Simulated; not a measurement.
Input file:

```yaml
crystal:
  lattice:
    - [-3.2424325934, 3.2424325934, 2.5992100416]
    - [3.2424325934, -3.2424325934, 2.5992100416]
    - [3.2424325934, 3.2424325934, -2.5992100416]
  atoms:
    - { symbol: Zr, position: [0.163108072, 0.663108072, 0.8262161441] }
    - { symbol: Zr, position: [0.663108072, 0.836891928, 0.5] }
    - { symbol: Zr, position: [0.836891928, 0.336891928, 0.1737838559] }
    - { symbol: Zr, position: [0.336891928, 0.163108072, 0.5] }
    - { symbol: Ni, position: [0.75, 0.75, 0.0] }
    - { symbol: Ni, position: [0.25, 0.25, 0.0] }
basis:
  ecutwfc: 420
kpoints:
  mp_grid: { grid: [10, 10, 10] }
hamiltonian:
  xc: pbesol
scf:
  occupations: { method: gaussian, width: 0.1 }
output:
  forces: true
  stress: true
  eigenvalues: true
  write_density: true
  write_potential: true
  elf: true
  volumetric_format: npy
relax:
  adjacent_minimum: "off"
  f_tol: 0.01
  max_steps: 30
  cell: { stress_tol: 0.1, fix: [volume] }
```

Launched with
```bash
dft run input.yaml --threads 1 --pin off --max-ram 2560MiB --backend cpu --events-out ev --progress --plain --runs-dir out
```

All numbers below come from an electronic-structure code, DFT PBEsol, scalar-relativistic, plane waves, PAW.

Abridged output (iterations and final results):

```
SCF iter   1: F=—  HF=-28126.590415 eV  |F-HF|=—  |Δ(HF+E_count)|=         —  Δρ=1.92e-2  dr2=3.44e-1  ethr=1.77e-3  ⟨swp⟩=4.6  Hψ=16573  notcnv=0
SCF iter   2: F=—  HF=-28126.571535 eV  |F-HF|=—  |Δ(HF+E_count)|=   1.89e-2  Δρ=6.41e-3  dr2=5.05e-2  ethr=4.10e-4  ⟨swp⟩=2.0  Hψ=6541  notcnv=0  defer=116
SCF iter   3: F=—  HF=-28126.568584 eV  |F-HF|=—  |Δ(HF+E_count)|=   2.95e-3  Δρ=1.63e-3  dr2=5.31e-3  ethr=6.02e-5  ⟨swp⟩=1.0  Hψ=4979  notcnv=0  defer=116
SCF iter   4: F=—  HF=-28126.568056 eV  |F-HF|=—  |Δ(HF+E_count)|=   5.28e-4  Δρ=1.93e-4  dr2=7.20e-5  ethr=6.33e-6  ⟨swp⟩=2.1  Hψ=6006  notcnv=0  defer=117
SCF iter   5: F=—  HF=-28126.568028 eV  |F-HF|=—  |Δ(HF+E_count)|=   2.83e-5  Δρ=3.31e-5  dr2=2.02e-6  ethr=8.57e-8  ⟨swp⟩=2.0  Hψ=8823  notcnv=0  defer=117
SCF iter   6: F=—  HF=-28126.568028 eV  |F-HF|=—  |Δ(HF+E_count)|=   1.57e-7  Δρ=3.25e-5  dr2=7.55e-7  ethr=1.19e-10  ⟨swp⟩=12.7  Hψ=44265  notcnv=0
SCF iter   7: F=-28126.568028 eV  HF=-28126.568028 eV  |F-HF|=1.60e-8  |Δ(HF+E_count)|=   5.83e-8  Δρ=6.06e-6  dr2=2.93e-8  ethr=1.19e-10  ⟨swp⟩=6.0  Hψ=32964  notcnv=0
SCF 1 converged in 7 iterations: F = -28126.568028 eV  dr2 = 2.93e-8
relax step   1: F+E_penalty+E_count = -28126.56802751 eV  Δ(F+E_penalty+E_count) = +0.000e0 eV  max|allowed force component| = 3.381e-2 eV/Å  Δτ_max = 0.0000 Å  P = -3.693 GPa  Ω = 109.306 Å³  fix = [volume]  reactions: volume -3.693 GPa (7 SCF iters, dr2 threshold 1.00e-7 eV, accepted)
Basis set: ecut = 420 eV, 2145 PW (Γ), exchange–correlation on 72×72×72 points (8 copies of the dense FFT grid, shifted against one another)
Initial density: handed on by an earlier stage of this run
Initial wavefunctions: those handed on with the density
SCF iter   1: F=—  HF=-28126.567659 eV  |F-HF|=—  |Δ(HF+E_count)|=         —  Δρ=2.37e-3  dr2=1.46e-2  ethr=1.86e-5  ⟨swp⟩=1.5  Hψ=18850  notcnv=0
SCF iter   2: F=—  HF=-28126.566253 eV  |F-HF|=—  |Δ(HF+E_count)|=   1.41e-3  Δρ=1.33e-3  dr2=5.63e-3  ethr=1.74e-5  ⟨swp⟩=1.0  Hψ=5202  notcnv=0
SCF iter   3: F=—  HF=-28126.565216 eV  |F-HF|=—  |Δ(HF+E_count)|=   1.04e-3  Δρ=3.28e-4  dr2=1.35e-4  ethr=6.71e-6  ⟨swp⟩=2.0  Hψ=6389  notcnv=0
SCF iter   4: F=—  HF=-28126.565202 eV  |F-HF|=—  |Δ(HF+E_count)|=   1.33e-5  Δρ=7.64e-5  dr2=4.05e-6  ethr=1.60e-7  ⟨swp⟩=1.4  Hψ=5426  notcnv=0
SCF iter   5: F=—  HF=-28126.565190 eV  |F-HF|=—  |Δ(HF+E_count)|=   1.22e-5  Δρ=1.21e-5  dr2=1.59e-7  ethr=4.82e-9  ⟨swp⟩=2.0  Hψ=9069  notcnv=0
SCF iter   6: F=-28126.565190 eV  HF=-28126.565190 eV  |F-HF|=1.42e-8  |Δ(HF+E_count)|=   3.12e-8  Δρ=4.28e-6  dr2=2.40e-8  ethr=8.56e-11  ⟨swp⟩=8.2  Hψ=32969  notcnv=0
SCF 2 converged in 6 iterations: F = -28126.565190 eV  dr2 = 2.40e-8
relax step   2: F+E_penalty+E_count = -28126.56519011 eV  Δ(F+E_penalty+E_count) = +2.837e-3 eV  max|allowed force component| = 9.221e-2 eV/Å  Δτ_max = 0.0193 Å  P = -3.482 GPa  Ω = 109.306 Å³  energy of the carried Pulay correction = -3.201e-18 eV  fix = [volume]  (6 SCF iters, dr2 threshold 7.19e-8 eV, rejected (line search))
SCF iter   1: F=—  HF=-28126.569958 eV  |F-HF|=—  |Δ(HF+E_count)|=         —  Δρ=1.56e-3  dr2=6.40e-3  ethr=7.57e-6  ⟨swp⟩=1.8  Hψ=18600  notcnv=0
SCF iter   2: F=—  HF=-28126.569309 eV  |F-HF|=—  |Δ(HF+E_count)|=   6.50e-4  Δρ=8.85e-4  dr2=2.49e-3  ethr=7.57e-6  ⟨swp⟩=1.0  Hψ=5202  notcnv=0
SCF iter   3: F=—  HF=-28126.568838 eV  |F-HF|=—  |Δ(HF+E_count)|=   4.71e-4  Δρ=2.00e-4  dr2=5.10e-5  ethr=2.96e-6  ⟨swp⟩=2.0  Hψ=6649  notcnv=0
SCF iter   4: F=—  HF=-28126.568826 eV  |F-HF|=—  |Δ(HF+E_count)|=   1.19e-5  Δρ=4.90e-5  dr2=1.80e-6  ethr=6.08e-8  ⟨swp⟩=1.3  Hψ=5286  notcnv=0
SCF iter   5: F=—  HF=-28126.568827 eV  |F-HF|=—  |Δ(HF+E_count)|=   1.06e-6  Δρ=6.51e-6  dr2=7.05e-8  ethr=2.14e-9  ⟨swp⟩=2.0  Hψ=7055  notcnv=0
SCF iter   6: F=—  HF=-28126.568827 eV  |F-HF|=—  |Δ(HF+E_count)|=   1.50e-8  Δρ=3.01e-6  dr2=1.02e-8  ethr=8.40e-11  ⟨swp⟩=2.0  Hψ=8637  notcnv=0
SCF iter   7: F=—  HF=-28126.568827 eV  |F-HF|=—  |Δ(HF+E_count)|=   1.38e-9  Δρ=9.62e-7  dr2=5.21e-10  ethr=1.21e-11  ⟨swp⟩=2.0  Hψ=7020  notcnv=0
SCF iter   8: F=-28126.568827 eV  HF=-28126.568827 eV  |F-HF|=7.28e-12  |Δ(HF+E_count)|=  6.55e-11  Δρ=2.07e-7  dr2=2.92e-11  ethr=1.00e-12  ⟨swp⟩=5.9  Hψ=24699  notcnv=0
SCF 3 converged in 8 iterations: F = -28126.568827 eV  dr2 = 2.92e-11
relax step   3: F+E_penalty+E_count = -28126.56882662 eV  Δ(F+E_penalty+E_count) = -7.991e-4 eV  max|allowed force component| = 1.523e-3 eV/Å  Δτ_max = 0.0060 Å  P = -3.618 GPa  Ω = 109.306 Å³  energy of the carried Pulay correction = +6.402e-18 eV  fix = [volume]  reactions: volume -3.618 GPa (8 SCF iters, accepted)
Initial wavefunctions: pseudopotential atomic-orbital guess (no wavefunctions were taken with the density)
SCF iter   1: F=—  HF=-28126.568837 eV  |F-HF|=—  |Δ(HF+E_count)|=         —  Δρ=4.85e-5  dr2=5.35e-8  ethr=5.52e-7  ⟨swp⟩=3.0  Hψ=27466  notcnv=0
SCF iter   2: F=—  HF=-28126.568825 eV  |F-HF|=—  |Δ(HF+E_count)|=   1.20e-5  Δρ=2.46e-5  dr2=1.38e-8  ethr=6.37e-11  ⟨swp⟩=3.0  Hψ=12979  notcnv=0
SCF iter   3: F=-28126.568825 eV  HF=-28126.568825 eV  |F-HF|=7.28e-11  |Δ(HF+E_count)|=   7.73e-8  Δρ=4.15e-7  dr2=8.05e-11  ethr=1.65e-11  ⟨swp⟩=1.0  Hψ=5202  notcnv=0
SCF iter   4: F=-28126.568825 eV  HF=-28126.568825 eV  |F-HF|=7.28e-12  |Δ(HF+E_count)|=  1.09e-11  Δρ=1.01e-7  dr2=5.24e-12  ethr=1.00e-12  ⟨swp⟩=1.0  Hψ=5202  notcnv=0
SCF iter   5: F=-28126.568825 eV  HF=-28126.568825 eV  |F-HF|=7.28e-12  |Δ(HF+E_count)|=    0.00e0  Δρ=4.87e-8  dr2=1.37e-12  ethr=1.00e-12  ⟨swp⟩=1.0  Hψ=5202  notcnv=0
SCF iter   6: F=-28126.568825 eV  HF=-28126.568825 eV  |F-HF|=0.00e0  |Δ(HF+E_count)|=  3.64e-12  Δρ=8.00e-9  dr2=5.39e-14  ethr=1.00e-12  ⟨swp⟩=1.0  Hψ=5202  notcnv=0
SCF iter   7: F=-28126.568825 eV  HF=-28126.568825 eV  |F-HF|=3.64e-12  |Δ(HF+E_count)|=    0.00e0  Δρ=2.51e-9  dr2=3.60e-15  ethr=1.00e-12  ⟨swp⟩=3.0  Hψ=19311  notcnv=0
SCF 4 converged in 7 iterations: F = -28126.568825 eV  dr2 = 3.60e-15
SCF converged after 7 iterations
Free energy (F): -28126.568825 eV
Harris-Foulkes:  -28126.568825 eV  (|F-HF|=3.64e-12)
Internal energy: -28126.538041 eV  (E = F + TS)
E sigma→0 (E₀):  -28126.553433 eV
Entropy (-TS):   -0.030784 eV (-5.131 meV/atom)
Fermi energy:    15.309315 eV
--- Per-component energies (eV) ---
  E_band       = -984.663096
  E_kinetic    = 1902.266269
  E_local      = -11607.099935  (includes V_loc(G=0)·N_el)
  E_nonlocal   = 1596.062204
  E_hartree    = 4738.690246
  E_xc         = -812.598104
  E_vxc        = -982.429256  (∫ρ·V_xc dr)
  E_paw        = -14788.559967  (= ΣΔE_a)
  E_vpaw       = -1370.843898  (= ΣTr[D̂ρ^β])
  E_aug_tail   = 0.001027  (compensation charges beyond the density's cutoff)
  E_ewald      = -9156.357239
  E_core_change = 1.057459  (= ΣΔE_core)
  E_smearing   = -0.030784  (= −TS)
--- Forces (eV/Å), atoms counted from 1 ---
  atom   1  Zr    -0.00152364    -0.00152364     0.00000000
  atom   2  Zr     0.00152364    -0.00152364     0.00000000
  atom   3  Zr     0.00152364     0.00152364     0.00000000
  atom   4  Zr    -0.00152364     0.00152364     0.00000000
  atom   5  Ni     0.00000000     0.00000000     0.00000000
  atom   6  Ni     0.00000000     0.00000000     0.00000000
--- Stress (GPa, compression-positive) ---
       -3.646000       0.000000       0.000000
        0.000000      -3.646000       0.000000
        0.000000       0.000000      -3.561811
  P = ⅓ Tr σ = -3.6179 GPa (-36.179 kbar)
--- Band table (eV; the first three rows and the last of 102) ---
  k-point 0: bands = ["-87.7513", "-87.7453", "-48.3460", "-48.2754", "-48.2749", "-48.2749", "-48.2683", "-48.2683", "-33.0507", "-32.9537", "-32.8658", "-32.8658", "-11.3952", "-11.3013", "-11.2989", "-11.2989", "-11.1802", "-11.1802", "-11.0130", "-10.9532", "-10.9143", "-10.6782", "-10.6782", "-10.6194", "8.7202", "11.5793", "11.8296", "12.1359", "12.1359", "12.7916", "13.0784", "13.1206", "13.1538", "13.8023", "13.8023", "13.9149", "14.4314", "14.4314", "14.5012", "15.1346", "15.1346", "15.3601", "15.3892", "15.6697", "15.6697", "15.9075", "17.1030", "17.1128", "17.1860", "17.6176", "17.6176"]
  k-point 1: bands = ["-87.7513", "-87.7453", "-48.3460", "-48.2754", "-48.2750", "-48.2749", "-48.2683", "-48.2683", "-33.0474", "-32.9538", "-32.8688", "-32.8657", "-11.3862", "-11.3189", "-11.3125", "-11.2995", "-11.1783", "-11.1537", "-11.0064", "-10.9349", "-10.9230", "-10.6985", "-10.6783", "-10.6235", "8.8156", "11.6318", "11.7702", "12.1725", "12.1757", "12.7414", "13.0631", "13.0719", "13.1085", "13.8059", "13.8294", "13.8615", "14.3962", "14.4909", "14.4915", "15.0461", "15.1044", "15.3322", "15.3589", "15.6704", "15.6853", "15.9333", "17.1275", "17.1974", "17.2709", "17.5525", "17.5768"]
  k-point 2: bands = ["-87.7513", "-87.7453", "-48.3460", "-48.2754", "-48.2750", "-48.2749", "-48.2683", "-48.2683", "-33.0384", "-32.9542", "-32.8775", "-32.8657", "-11.3595", "-11.3445", "-11.3435", "-11.3011", "-11.1706", "-11.1060", "-10.9937", "-10.9430", "-10.8897", "-10.7533", "-10.6793", "-10.6360", "9.0901", "11.6694", "11.7783", "12.2132", "12.2813", "12.6112", "12.8670", "13.0592", "13.0916", "13.6762", "13.8150", "13.8745", "14.2031", "14.4702", "14.5778", "14.8976", "15.1203", "15.1654", "15.4045", "15.6620", "15.7356", "15.9345", "17.1900", "17.4198", "17.4531", "17.4766", "17.5089"]
  k-point 101: bands = ["-87.7513", "-87.7453", "-48.3461", "-48.2754", "-48.2751", "-48.2751", "-48.2683", "-48.2683", "-32.9514", "-32.9514", "-32.9224", "-32.9102", "-11.5685", "-11.3929", "-11.2884", "-11.1402", "-11.0689", "-11.0689", "-11.0041", "-10.8609", "-10.8467", "-10.8467", "-10.7301", "-10.7301", "11.1342", "12.0833", "12.0833", "12.1468", "12.2817", "12.8072", "12.8765", "12.8765", "12.9590", "12.9912", "13.0942", "13.1248", "13.7756", "13.7756", "14.6545", "14.6545", "14.6868", "14.9982", "15.2563", "16.2203", "16.6098", "16.6259", "16.6259", "16.6960", "17.6891", "18.1716", "18.2889"]
--- Relaxed structure (3 steps of the walk, 2 accepted, 1 SCFs on fresh bases) ---
  F+E_penalty+E_count = -28126.56882528 eV   max|allowed force component| = 1.524e-3 eV/Å   (the final SCF, on the basis selected at the relaxed cell)
  cell:  # Å, volume = 109.3058 Å³
    - [-3.23891444, 3.23891444, 2.60485968]
    - [3.23891444, -3.23891444, 2.60485968]
    - [3.23891444, 3.23891444, -2.60485968]
  atoms:
    - { symbol: Zr, position: [0.16376358, 0.66376358, 0.82752717] }
    - { symbol: Zr, position: [0.66376358, 0.83623641, 0.5] }
    - { symbol: Zr, position: [0.83623641, 0.33623641, 0.17247282] }
    - { symbol: Zr, position: [0.33623641, 0.16376358, 0.5] }
    - { symbol: Ni, position: [0.75000000, 0.75000000, 0.0] }
    - { symbol: Ni, position: [0.25000000, 0.25000000, 0.0] }
```

The relaxation met its thresholds.

The run took 2.2 min on 1 thread of Arm Neoverse V2 (shared host), peak memory 0.68 GiB.

Spin polarisation was left out, and a magnetic state may lie lower.